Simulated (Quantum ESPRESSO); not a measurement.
The system is TiSe.

```xyz
4
Lattice="3.5590 0.0000 0.0000 -1.7795 3.0822 0.0000 0.0000 0.0000 6.2200" Properties=species:S:1:pos:R:3 pbc="T T T"
Se    1.7795    1.0274    4.6650
Se    0.0000    2.0548    1.5550
Ti    0.0000    0.0000    3.1100
Ti    0.0000    0.0000    0.0000
```

Base run:

- Program: Quantum ESPRESSO 7.5
- Functional: PBE
- Potentials or basis: SSSP 1.3 efficiency PBE
- Cutoff: 748 eV
- Density cutoff: 5987 eV
- k mesh: 9 × 9 × 5
- Occupations: fermi-dirac, width 0.05 eV
- Spin: no spin polarisation
- Hubbard terms: Ti d U = 1 eV

Its results: band gap on the k mesh none (metal or under the smearing width); pressure 6.0 GPa.

Question: The run is repeated on the same cell with these changes: hubbard terms from Ti d U = 1 eV to Ti d U = 3 eV. What comes out?

Answer: Band gap on the k mesh none (metal or under the smearing width); pressure 8.9 GPa.

Caveats: U without spin polarisation on a metal has little footing.

Timing: of two timed runs behind this (PBE+U single point; inputs of 4 atoms), the shorter needed 88 s of wall time and the longer 94 s, on one thread of Arm Neoverse V1. The hosts were shared, so the times are rough.
